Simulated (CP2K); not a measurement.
Crystal: Cu3N.

```
CELL_PARAMETERS angstrom
3.80700 0.00000 0.00000
0.00000 3.80700 0.00000
0.00000 0.00000 3.80700
ATOMIC_POSITIONS crystal
Cu 0.00000 0.00000 0.50000
Cu 0.00000 0.50000 0.00000
Cu 0.50000 0.00000 0.00000
N 0.00000 0.00000 0.00000
```

Base run:

| Item | Value |
| --- | --- |
| Program | CP2K 2026.2 |
| Functional | PBE |
| Dispersion | D3(BJ)+ATM |
| Potentials or basis | POTENTIAL_UZH Cu GTH-PBE-q11, N GTH-PBE-q5; TZVP-MOLOPT-PBE-GTH basis |
| Density cutoff | 6123 eV |
| k mesh | 7 × 7 × 7 |
| Occupations | fermi-dirac, width 0.05 eV |
| Spin | no spin polarisation |

Its results: band gap on the k mesh 1.01 eV, indirect (least direct gap 1.38 eV); pressure -0.1 GPa.

The run is repeated on the same cell with these changes: dispersion from D3(BJ)+ATM to rVV10. What comes out?

Band gap on the k mesh 0.98 eV, indirect (least direct gap 1.35 eV); pressure 2.3 GPa.

Caveats: an odd mesh through Γ misses points on the zone boundary, where band edges often lie; the basis of atomic orbitals isn't converged, which shifts pressures, moduli and gaps.

Time and hardware: of two timed runs behind this (inputs of 4 atoms), the shorter took 2.1 min of wall time and the longer 2.4 min, on one thread of Arm Neoverse V2. Launch command: `OMP_NUM_THREADS=1 cp2k.psmp -i cu3n_scf.inp -o cu3n_scf.out`. The hosts were shared, so the times are rough.
